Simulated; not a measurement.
# Relaxing FeRh

These are results of an electronic-structure code, DFT r2SCAN, scalar-relativistic, plane waves, PAW, not measurements. (500 eV cutoff, 14×14×14 k-mesh, Gaussian smearing of 0.10 eV, collinear spin)

What was changed in YRh: Y → Fe on all its sites, cell and atoms relaxed.

With moments and this functional the run may sit in a state above the lowest one.

Command:

```bash
dft run input.yaml --threads 1 --pin off --max-ram 2560MiB --backend cpu --events-out ev --progress --plain --runs-dir out
```

Input:

```yaml
crystal:
  lattice:
    - [2.9948882785, 0.0, 0.0]
    - [0.0, 2.9948882785, 0.0]
    - [0.0, 0.0, 2.9948882785]
  atoms:
    - { symbol: Fe, position: [0.5, 0.5, 0.5], spin: 3.82 }
    - { symbol: Rh, position: [0.0, 0.0, 0.0], spin: 1.22 }
basis:
  ecutwfc: 500
kpoints:
  mp_grid: { grid: [14, 14, 14] }
hamiltonian:
  xc: r2scan
scf:
  occupations: { method: gaussian, width: 0.1 }
output:
  forces: true
  stress: true
  eigenvalues: true
  populations: true
  write_density: true
  write_potential: true
  elf: true
  volumetric_format: npy
magnetization:
  spin_polarized: true
relax:
  adjacent_minimum: "off"
  f_tol: 0.01
  max_steps: 60
  cell: { stress_tol: 0.1 }
```

F is the free energy. Steps run on the plane waves of an earlier cell, but the last one, and at times one on the way, on a freshly chosen basis, so a repeated geometry can differ a little in energy.

Steps:

```
step F − F(1) (eV) largest force component (eV/Å) V (Å³/atom) P (GPa)
   1         0.0000                           0.000       13.431    -0.47
   2        -0.0001                           0.000       13.393     0.14
   3        -0.0001                           0.000       13.402     0.00
   4        -0.0001                           0.000       13.402     0.00
```

Relaxed structure:

```cif
data_structure
_symmetry_space_group_name_H-M 'P 1'
_symmetry_Int_Tables_number 1
_cell_length_a 2.9927
_cell_length_b 2.9927
_cell_length_c 2.9927
_cell_angle_alpha 90.000
_cell_angle_beta 90.000
_cell_angle_gamma 90.000
_cell_volume 26.80
loop_
_atom_site_label
_atom_site_type_symbol
_atom_site_fract_x
_atom_site_fract_y
_atom_site_fract_z
_atom_site_occupancy
Fe1 Fe 0.50000 0.50000 0.50000 1
Rh1 Rh 0.00000 0.00000 0.00000 1
```

The structure is cubic, space group Pm-3m (No. 221). The conventional cell has a = 2.993 Å, b = 2.993 Å, c = 2.993 Å, α = 90.00°, β = 90.00°, γ = 90.00°. Fe (site symmetry m-3m) is surrounded by 8 Rh at 2.59 Å. Rh (site symmetry m-3m) is surrounded by 8 Fe at 2.59 Å.

The run converged. Time: 90 s on 1 thread of Arm Neoverse V2, on a shared host, peak memory 0.52 GiB.